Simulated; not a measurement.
# TaS2: response to strain

Aim: deform TaS2 (equal xx and yy strain of -1 %) and compute stress, forces and field gradients with LAPW, PAW and all-electron datasets made for the crystal.

Computed with an electronic-structure code (DFT LDA, scalar-relativistic, unless a step's input says otherwise).

## 1. The system as given

It takes space group P-3m1 (No. 164, trigonal). Conventional cell: a = 3.350 Å, b = 3.350 Å, c = 5.860 Å, α = 90.00°, β = 90.00°, γ = 120.00°. Ta (site symmetry -3m) has 6 S at 2.43 Å as nearest neighbours. Around S (site symmetry 3m) lie 3 Ta at 2.43 Å.

Coordinates:

```xyz
3
Lattice="3.3500 0.0000 0.0000 -1.6750 2.9012 0.0000 0.0000 0.0000 5.8600" Properties=species:S:1:pos:R:3 pbc="T T T"
Ta    0.0000    0.0000    0.0000
S     0.0000    1.9341    1.4650
S     1.6750    0.9671    4.3950
```

Atoms are numbered in the order of the input: Ta1, S2, S3.

## 2. The deformed structure

Space group P-3m1 before, P-3m1 after.

## 3. LAPW, all electrons

input.yaml reads:

```yaml
crystal:
  lattice:
    - [3.3165020994, 0.0, 0.0]
    - [-1.6582510497, 2.8721750698, 0.0]
    - [0.0, 0.0, 5.86]
  atoms:
    - { symbol: Ta, position: [0.0, 0.0, 0.0] }
    - { symbol: S, position: [0.3333333333, 0.6666666667, 0.25] }
    - { symbol: S, position: [0.6666666667, 0.3333333333, 0.75] }
kpoints:
  mp_grid: { grid: [9, 9, 5] }
  band_path:
    path:
      - [0.0, 0.0, 0.0]
      - [0.5, 0.0, 0.0]
      - [0.3333333333, 0.3333333333, 0.0]
      - [0.0, 0.0, 0.0]
      - [0.0, 0.0, 0.5]
      - [0.5, 0.0, 0.5]
      - [0.3333333333, 0.3333333333, 0.5]
      - [0.0, 0.0, 0.5]
      - [0.5, 0.0, 0.5]
    npoints: 5
scf:
  occupations: { method: fermi_dirac, width: 0.03 }
hamiltonian:
  xc: lda
  pseudopotentials: { kind: all_electron, lapw: { basis_error: 0.001 } }
output:
  forces: true
  stress: true
  eigenvalues: true
```

Command:

```sh
$ dft run input.yaml --threads 1 --pin off --max-ram 6144MiB --backend cpu --events-out ev --progress --plain --runs-dir out
```

The log of the run, shortened:

```text
LAPW: plane waves up to 8.688 Å⁻¹, error target 1.0e-3 eV per atom; small_component_spin mean_spin; S in spheres of 1.031 Å, 14 of its electrons in bands, Dirac shells []; Ta in spheres of 1.380 Å, 43 of its electrons in bands, Dirac shells []
[...]
Pseudopotentials: kind: all_electron
Pseudopotential: Ta, LAPW, valence charge 43, Koelling and Harmon's equation, gaussian nucleus
Pseudopotential: S, LAPW, valence charge 14, Koelling and Harmon's equation, gaussian nucleus
Functional definition: SPW92
[...]
Crystal: 3 atoms, lattice volume = 55.820 Å³
Basis set: ecut = 287.57340309723224 eV, 635 PW (Γ), exchange–correlation at level 2
Bands: 43, of which v1, the nominal top of the filled ones, is band 36 counted from 1 (35 counted from 0)
Symmetry: 12 space group operations
Space group: P-3m1 (ITA 164), of the structure as read, at distance tolerance 3.8e-5 Å
k-points: 50 of 405
[...]
SCF iter   1: F=—  HF=-445983.913100 eV  |F-HF|=—  |Δ(HF+E_count)|=         —  Δρ=4.39e-2  dr2=1.29e0  ethr=1.81e-3  ⟨swp⟩=2.0  Hψ=13916  notcnv=0
[...]
the basis was enlarged: its passes take 210.4 KiB over the memory plan, 1 of 1 planned eigensolver slots
[...]
SCF iter   8: F=-445983.336784 eV  HF=-445983.336784 eV  |F-HF|=1.40e-9  |Δ(HF+E_count)|=   1.54e-8  Δρ=2.81e-6  dr2=2.39e-9  ethr=3.80e-10  ⟨swp⟩=2.0  Hψ=6094  notcnv=0
[...]
NSCF: frozen V_eff on 41 k-points
SCF converged after 8 iterations
Free energy (F): -445983.336784 eV
[...]
E sigma→0 (E₀):  -445983.333707 eV
Entropy (-TS):   -0.006154 eV (-2.051 meV/atom)
Fermi energy:    13.269022 eV
[...]
--- Forces (eV/Å), atoms counted from 1 ---
  atom   1  Ta     0.00000000     0.00000000     0.00000000
  atom   2  S      0.00000000     0.00000000     1.05897699
  atom   3  S     -0.00000000    -0.00000000    -1.05897699
[...]
--- Stress (GPa, compression-positive) ---
        2.974633       0.000000       0.000000
        0.000000       2.974633       0.000000
        0.000000       0.000000       7.278777
  P = ⅓ Tr σ = 4.4093 GPa (44.093 kbar)
--- Band table (eV; the first three rows and the last of 50) ---
[...]
```

Wall time 36 s (1 thread of Arm Neoverse V2, shared host); peak memory 0.45 GiB.

In short: pressure 4.41 GPa; no gap; largest force 1.059 eV/Å.

## 4. Frozen-core PAW

input.yaml reads:

```yaml
crystal:
  lattice:
    - [3.3165020994, 0.0, 0.0]
    - [-1.6582510497, 2.8721750698, 0.0]
    - [0.0, 0.0, 5.86]
  atoms:
    - { symbol: Ta, position: [0.0, 0.0, 0.0] }
    - { symbol: S, position: [0.3333333333, 0.6666666667, 0.25] }
    - { symbol: S, position: [0.6666666667, 0.3333333333, 0.75] }
kpoints:
  mp_grid: { grid: [9, 9, 5] }
scf:
  occupations: { method: fermi_dirac, width: 0.03 }
hamiltonian:
  xc: lda
  pseudopotentials: { kind: paw }
output:
  forces: true
  stress: true
  eigenvalues: true
  efg: { contact_densities: true }
```

Command:

```sh
$ dft run input.yaml --threads 1 --pin off --max-ram 6144MiB --backend cpu --events-out ev --progress --plain --runs-dir out
```

The log of the run, shortened:

```text
Ta: output.efg is read without spin–orbit coupling, which moves field gradients at and beside such atoms by some per cent and up to a factor of two; PAW files take it under magnetization.noncollinear and magnetization.spin_orbit
[...]
Pseudopotentials: kind: paw
Pseudopotential: Ta, paw, valence charge 13, recommended cutoff 420 eV (normal)
Pseudopotential: S, paw, valence charge 6, recommended cutoff 420 eV (normal)
Functional definition: SPW92
[...]
Crystal: 3 atoms, lattice volume = 55.820 Å³
Basis set: ecut = 420 eV, 1111 PW (Γ)
Bands: 17, of which v1, the nominal top of the filled ones, is band 13 counted from 1 (12 counted from 0)
Symmetry: 12 space group operations
Space group: P-3m1 (ITA 164), of the structure as read, at distance tolerance 3.8e-5 Å
k-points: 50 of 405
[...]
--- Stress (GPa, compression-positive) ---
        3.033903      -0.000000       0.000000
       -0.000000       3.033903       0.000000
        0.000000       0.000000       7.358760
  P = ⅓ Tr σ = 4.4755 GPa (44.755 kbar)
--- PAW observables at the nuclei: V_zz in 10²¹ V/m², potentials from the cell's mean, atoms counted from 1 ---
  atom   1  Ta V_zz =   -18.482381   η = 0.0000   by run symmetry: allowed
            electrostatic potential = -14489.146321 V   contact ρ = 8123683.134970 e/Å³
  atom   2  S  V_zz =    -1.605978   η = 0.0000   by run symmetry: allowed
            electrostatic potential = -1638.352945 V   contact ρ = 19605.666118 e/Å³
  atom   3  S  V_zz =    -1.605978   η = 0.0000   by run symmetry: allowed
            electrostatic potential = -1638.352945 V   contact ρ = 19605.666118 e/Å³
--- Band table (eV; the first three rows and the last of 50) ---
  k-point 0: bands = ["-57.8870", "-24.4246", "-24.3685", "-24.3685", "-4.5023", "-2.3398", "3.5837", "6.4412", "6.4412", "9.3774", "10.0302", "10.0302", "10.6970", "10.6970", "10.8461", "14.8693", "14.8693"]
[...]
```

It took 4.1 s on 1 thread of Arm Neoverse V2, shared host; peak memory 0.38 GiB.

This run gives: pressure 4.48 GPa; no gap; largest force 1.069 eV/Å; Vzz Ta1 -18.48 (η = 0.00), S2 -1.61 (η = 0.00) (10²¹ V/m²).

## 5. Datasets made for this crystal

input.yaml, as its differences from that of step 4:

```diff
@@ -15,3 +15,3 @@
   xc: lda
-  pseudopotentials: { kind: paw }
+  pseudopotentials: { kind: all_electron, datasets: crystal }
 output:
```

Command:

```sh
$ dft run input.yaml --threads 1 --pin off --max-ram 6144MiB --backend cpu --events-out ev --progress --plain --runs-dir out
```

The log of the run, shortened:

```text
[...]
band count auto-derived: 26 (N_el = 39.0; filled up to band 20; 24 by the electrons, moments and atoms)
Ta: output.efg is read without spin–orbit coupling, which moves field gradients at and beside such atoms by some per cent and up to a factor of two; PAW files take it under magnetization.noncollinear and magnetization.spin_orbit
[...]
Pseudopotentials: kind: all_electron
Pseudopotential: Ta, paw, valence charge 27, recommended cutoff 420 eV (normal), Koelling and Harmon's equation, gaussian nucleus
Pseudopotential: S, paw, valence charge 6, recommended cutoff 420 eV (normal), Koelling and Harmon's equation, gaussian nucleus
Functional definition: SPW92
[...]
Crystal: 3 atoms, lattice volume = 55.820 Å³
Basis set: ecut = 420 eV, 1111 PW (Γ)
Bands: 26, of which v1, the nominal top of the filled ones, is band 20 counted from 1 (19 counted from 0)
Symmetry: 12 space group operations
[...]
  atom   2  S      0.00000000     0.00000000     1.05919548
  atom   3  S     -0.00000000     0.00000000    -1.05919548
[...]
--- Stress (GPa, compression-positive) ---
        2.969513       0.000000       0.000000
        0.000000       2.969513       0.000000
       -0.000000       0.000000       7.274855
  P = ⅓ Tr σ = 4.4046 GPa (44.046 kbar)
--- PAW observables at the nuclei: V_zz in 10²¹ V/m², potentials from the cell's mean, atoms counted from 1 ---
  atom   1  Ta V_zz =   -18.296615   η = 0.0000   by run symmetry: allowed
            electrostatic potential = -14483.065616 V   contact ρ = 8119551.029493 e/Å³
  atom   2  S  V_zz =    -1.622233   η = 0.0000   by run symmetry: allowed
            electrostatic potential = -1635.035847 V   contact ρ = 19623.436661 e/Å³
  atom   3  S  V_zz =    -1.622233   η = 0.0000   by run symmetry: allowed
            electrostatic potential = -1635.035847 V   contact ρ = 19623.436661 e/Å³
--- Band table (eV; the first three rows and the last of 50) ---
[... band rows left out ...]
[...]
```

Wall time 18 s (1 thread of Arm Neoverse V2, shared host); peak memory 0.69 GiB.

In short: pressure 4.40 GPa; no gap; largest force 1.059 eV/Å; Vzz Ta1 -18.30 (η = 0.00), S2 -1.62 (η = 0.00) (10²¹ V/m²).

## 6. Side by side

Stress (GPa, compression positive):

| method | xx | yy | zz | yz | xz | xy |
| --- | --- | --- | --- | --- | --- | --- |
| LAPW | 2.97 | 2.97 | 7.28 | 0.00 | 0.00 | 0.00 |
| PAW | 3.03 | 3.03 | 7.36 | 0.00 | 0.00 | 0.00 |
| crystal datasets | 2.97 | 2.97 | 7.27 | 0.00 | 0.00 | 0.00 |

Forces (eV/Å):

| atom | LAPW x | LAPW y | LAPW z | PAW x | PAW y | PAW z | crystal datasets x | crystal datasets y | crystal datasets z |
| --- | --- | --- | --- | --- | --- | --- | --- | --- | --- |
| Ta1 | 0.000 | 0.000 | 0.000 | 0.000 | 0.000 | 0.000 | 0.000 | 0.000 | 0.000 |
| S2 | 0.000 | 0.000 | 1.059 | 0.000 | 0.000 | 1.069 | 0.000 | 0.000 | 1.059 |
| S3 | 0.000 | 0.000 | -1.059 | 0.000 | 0.000 | -1.069 | 0.000 | 0.000 | -1.059 |

| method | pressure (GPa) | largest force (eV/Å) | Vzz Ta1 (10²¹ V/m²) | Vzz S2 (10²¹ V/m²) | SCF cycles, all passes |
| --- | --- | --- | --- | --- | --- |
| LAPW | 4.41 | 1.059 | – | – | 8 |
| PAW | 4.48 | 1.069 | -18.48 | -1.61 | 7 |
| crystal datasets | 4.40 | 1.059 | -18.30 | -1.62 | 9 |

## 7. Outcome

| quantity | value |
| --- | --- |
| pressure | LAPW 4.41, PAW 4.48, crystal datasets 4.40 GPa |
| largest shear or deviatoric stress (LAPW) | 2.87 GPa |

The largest part of the stress beyond the pressure is 2.87 GPa in size, in the zz component; the atoms are carried along and not relaxed. No run of the undeformed cell stands beside it, so the pressure holds what the given cell had before the change. PAW: stress within 0.08 GPa of LAPW, forces within 10 meV/Å. Crystal datasets: stress within 0.01 GPa of LAPW, forces within 1 meV/Å. Spin-orbit coupling is left out, though the cell holds Ta; in elements this heavy it can shift bands and gaps by tenths of an eV. TaS2 has an odd count of electrons, so a run without spin can force a false metal and spoil its energy.
